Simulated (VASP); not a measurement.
GaAs: single point with PBE

Crystal: GaAs.

```xyz
4
Lattice="3.9936 0.0000 0.0000 -1.9968 3.4586 0.0000 0.0000 0.0000 6.5861" Properties=species:S:1:pos:R:3 pbc="T T T"
As    1.9968    1.1529    5.7564
As    0.0000    2.3057    2.4633
Ga    1.9968    1.1529    3.2929
Ga    0.0000    2.3057    6.5860
```

Measurements of this composition are mostly on another form, of space group No. 216.

| Property | Result |
| --- | --- |
| Program | VASP 6.6.1 |
| Task | single point |
| Functional | PBE |
| Potentials or basis | VASP PAW PBE potentials, release 64 (As, Ga_d) |
| Cutoff | 520 eV |
| k mesh | 8 × 8 × 4 |
| Occupations | gaussian, width 0.012 eV |
| Spin | no spin polarisation |
| Further INCAR settings | ALGO = Normal; EDIFF = 1e-06; NBANDS = 26 |

```
Pressure               : 2.9 GPa
Largest force          : 0.015 eV/Å
Band gap on the k mesh : 0.47 eV, direct
```

Forces in eV/Å, atoms in the order of the input:
```
As   0.000  0.000 -0.015
As   0.000  0.000 -0.015
Ga   0.000  0.000  0.015
Ga   0.000  0.000  0.015
```

Stress tensor (GPa, compression positive):
```
2.95 0.00 0.00
0.00 2.95 0.00
0.00 0.00 2.84
```

Levels at points of the mesh, in eV from the valence-band top:
```
           k point  band 14  band 15  band 16  band 17  band 18  band 19  band 20  band 21  band 22  band 23
(0.00, 0.00, 0.00)    -1.25    -1.25    -0.18     0.00     0.00     0.47     0.71     3.48     3.48     3.84
(0.50, 0.00, 0.00)    -5.85    -4.11    -2.72    -2.42    -1.22     1.32     2.29     3.79     4.55     5.53
(0.00, 0.00, 0.50)    -4.27    -0.71    -0.71    -0.71    -0.71     1.43     1.43     4.29     4.29     4.29
(0.50, 0.00, 0.50)    -6.73    -2.21    -2.21    -2.09    -2.09     1.28     1.28     2.91     2.91     6.81
```

Run time: 100 s on 1 thread of AMD EPYC 7R43 64-Core Processor (Zen 3), with other jobs on the host, peak memory 0.19 GiB.

A k mesh can miss the band edges. Expect the measured gap to be larger: semilocal functionals such as PBE lack the derivative discontinuity.
